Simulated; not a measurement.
Run this with the program, Python API and show what comes out.

Input file `input.yaml`:
```yaml
crystal:
  lattice:
    - [4.6842, 0.0, 0.0]
    - [0.0, 4.6842, 0.0]
    - [0.0, 0.0, 4.6842]
  atoms:
    - { symbol: Cr, position: [0.25, 0.0, 0.5], spin: 3.0 }
    - { symbol: Cr, position: [0.5, 0.75, 0.0], spin: 3.0 }
    - { symbol: Cr, position: [0.75, 0.0, 0.5], spin: 3.0 }
    - { symbol: Cr, position: [0.5, 0.25, 0.0], spin: 3.0 }
    - { symbol: Cr, position: [0.0, 0.5, 0.75], spin: 3.0 }
    - { symbol: Cr, position: [0.0, 0.5, 0.25], spin: 3.0 }
    - { symbol: Os, position: [0.0, 0.0, 0.0] }
    - { symbol: Os, position: [0.5, 0.5, 0.5] }
magnetization:
  spin_polarized: true
kpoints:
  mp_grid: { kspacing: 0.3 }
hamiltonian:
  xc: pbe
scf:
  occupations: { method: cold, width: 0.15 }
basis:
  ecutwfc: "38 Ry"
output:
  stress: true
  eigenvalues: true
```

Script `yaml_run.py`:
```python
'''Run a YAML input for Cr3Os from Python.'''

import dft as az

planned = az.Session.from_deck('input.yaml').plan(threads=1, pin='off')
result = planned.execute()
r = result.report

for key in ('converged', 'n_iterations', 'n_electrons', 'n_kpoints', 'n_pw', 'n_symmetry_ops', 'free_energy_ev', 'fermi_energy_ev'):
    print(f'{key:18s} {r[key]}')

fermi = r['fermi_energy_ev']
print('levels less the Fermi level (eV) at the first k-points')
for k, levels in list(zip(r['kpoints_frac'], r['eigenvalues_ev']))[:3]:
    print('k = ({:.3f}, {:.3f}, {:.3f})'.format(*k))
    print('   ', ' '.join(f'{e - fermi:.3f}' for e in levels))

print(f'net moment {r["magnetization_mub"]:.3f} muB, absolute {r["absolute_magnetization_mub"]:.3f} muB')
for index, (site, m) in enumerate(zip(result.lattice.sites, r['site_moments_mub'])):
    print(f'  {index:2d} {site.symbol:2s} {m:7.3f}')

print('doubts on the final state:', r['published_state_doubts'] or 'none')
print('warnings:', sorted({n['data']['kind'] for n in result.notices if n['data'].get('severity') in ('warning', 'doubt')}) or 'none')
```

Output of `python yaml_run.py`:
```text
RunWarning: the starting moments were not kept: the SCF closed with an absolute magnetisation of 1.8e-4 μB, where they sum to 18 μB in size (6 sites). That is at most 0.1 of that sum. Measured as [...]
converged          True
n_iterations       17
n_electrons        116.0
n_kpoints          10
n_pw               2777
n_symmetry_ops     48
free_energy_ev     -43035.30615515483
fermi_energy_ev    20.018608736011526
levels less the Fermi level (eV) at the first k-points
k = (0.000, 0.000, 0.000)
    -86.208 -86.207 -71.924 -71.882 -71.882 -71.743 -71.743 -71.743 -45.687 -45.687 -45.687 -45.665 -45.665 -45.665 -43.619 -43.619 -43.538 -43.308 -43.308 -43.308 -43.176 -43.176 -43.176 -43.143 -43.143 -43.143 -43.120 -43.120 -43.120 -42.627 -42.627 -42.627 -8.572 -4.968 -4.968 -4.480 -3.972 -3.972 -3.972 -3.227 -3.227 -3.091 -3.091 -3.091 -2.569 -2.185 -2.185 -2.185 -2.018 -1.925 -1.925 -1.925 -1.697 -1.697 -1.697 -1.509 -1.509 0.355 0.355 0.355 0.426 0.426 0.426 0.589 0.589 1.024 1.024 1.679 1.679 1.679 2.072 2.072 2.072 3.314 3.314 3.314 4.559 6.311 6.311 9.696 9.696
k = (0.000, 0.000, 0.200)
    -86.208 -86.207 -71.918 -71.885 -71.871 -71.758 -71.743 -71.743 -45.687 -45.687 -45.678 -45.668 -45.668 -45.660 -43.610 -43.589 -43.487 -43.310 -43.310 -43.298 -43.174 -43.174 -43.171 -43.170 -43.135 -43.135 -43.126 -43.123 -43.123 -42.722 -42.627 -42.627 -8.235 -5.135 -4.786 -4.732 -4.139 -4.139 -3.899 -3.640 -3.354 -3.006 -3.006 -2.712 -2.546 -2.520 -2.482 -2.482 -2.110 -2.110 -1.997 -1.908 -1.541 -1.330 -1.125 -1.066 -1.066 -0.308 0.256 0.256 0.333 0.626 0.649 0.649 0.906 0.937 1.441 1.758 1.758 1.771 1.870 1.870 2.057 2.136 3.593 3.593 4.927 5.657 7.283 8.414 8.414
k = (0.000, 0.000, 0.400)
    -86.208 -86.208 -71.905 -71.893 -71.839 -71.795 -71.743 -71.743 -45.686 -45.686 -45.673 -45.673 -45.660 -45.654 -43.594 -43.587 -43.313 -43.313 -43.274 -43.263 -43.229 -43.171 -43.171 -43.157 -43.139 -43.129 -43.129 -43.123 -43.123 -42.968 -42.628 -42.628 -7.303 -6.051 -4.898 -4.547 -4.320 -4.320 -3.898 -3.674 -3.438 -3.382 -3.382 -3.283 -2.268 -2.259 -2.135 -2.135 -2.124 -2.045 -1.981 -1.981 -1.381 -0.931 -0.931 -0.916 -0.576 -0.314 -0.056 -0.056 0.211 0.597 0.726 0.726 1.064 1.064 1.142 1.416 1.416 1.845 1.912 2.008 2.460 2.460 3.983 3.983 4.559 4.651 6.778 6.778 8.107
net moment -0.000 muB, absolute 0.000 muB
   0 Cr  -0.000
   1 Cr  -0.000
   2 Cr  -0.000
   3 Cr  -0.000
   4 Cr  -0.000
   5 Cr  -0.000
   6 Os  -0.000
   7 Os  -0.000
doubts on the final state: ['seeded_moment_not_kept', 'stability_check_not_made']
warnings: ['seeded_moment_not_kept', 'stability_check_not_made']
```
(Warnings from the package without file and line, shortened.)

Absolute energies stand on the zero of these potentials, so only differences at equal settings mean something. A total without «per atom» is that of the cell as typed. The SCF didn't keep the moments it started from (some shrank, vanished or turned); what is printed is the state reached. The mesh is modest for a metal, so energies can be off by several to tens of meV an atom and pressures by half a GPa or more; differences at equal mesh fare better. Only differences from the Fermi energy are physical; the zero of the scale is a convention. At these settings the cell as given stands under about -7 GPa, so it isn't at this functional's equilibrium volume. The starting cell is as deposited in a crystallographic database; the results hold for this polymorph, which needn't be the stable one. Gaps and levels are Kohn-Sham values on a finite set of k-points, without spin-orbit coupling. Run time: 32 s on 1 thread of Arm Neoverse V2, on a shared host, peak memory 0.6 GiB.

(Lines on the test bed's own set-up are left out of the output.)
